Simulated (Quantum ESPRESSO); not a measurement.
# BaO: equation of state with LDA

Crystal: BaO.

```
Ba O
1.0
     3.81863    0.00000    0.00000
    -1.90932    3.30703    0.00000
     0.00000    0.00000    6.65420
Ba O
2 2
Direct
  0.66667 0.33333 0.75000
  0.33333 0.66667 0.25000
  0.00000 0.00000 0.00000
  0.00000 0.00000 0.50000
```

The cell comes from a database or a generator and needn't be the stable form of this composition.

```yaml
Program: Quantum ESPRESSO 7.5
Task: equation of state
Functional: LDA
Potentials_or_basis: GBRV 1.5 LDA
Cutoff: 612 eV
Density_cutoff: 4898 eV
k_mesh: 8 × 8 × 4
Occupations: fermi-dirac, width 0.05 eV
Spin: no spin polarisation
Form_of_the_LDA_correlation: PZ81
Mixing_beta: 0.5
Most_SCF_iterations: 120
SCF_threshold: 8e-10 Ry
```

The equilibrium volume is 19.55 Å³/atom (rough: see the caveat). The bulk modulus at fixed shape and positions is 84 GPa (rough).

Energy against volume, from the lowest point:
| volume (Å³/atom) | energy (meV/atom) |
| --- | --- |
| 19.747 | 0.00 |
| 20.168 | 4.30 |
| 20.588 | 12.64 |
| 21.008 | 24.51 |
| 21.428 | 39.54 |
| 21.848 | 57.38 |
| 22.268 | 77.70 |

All runs of the series together: 2.2 min on 2 threads of Intel(R) Xeon(R) 6975P-C (Granite Rapids), on a shared host.

Caveat: the minimum lies near or beyond the end of the volumes run; the cell was scaled at fixed shape and fractional positions, which overstates the stiffness of a crystal with free parameters, most of all of layers and chains. The run has no spin-orbit coupling, so splittings on Ba are missing.
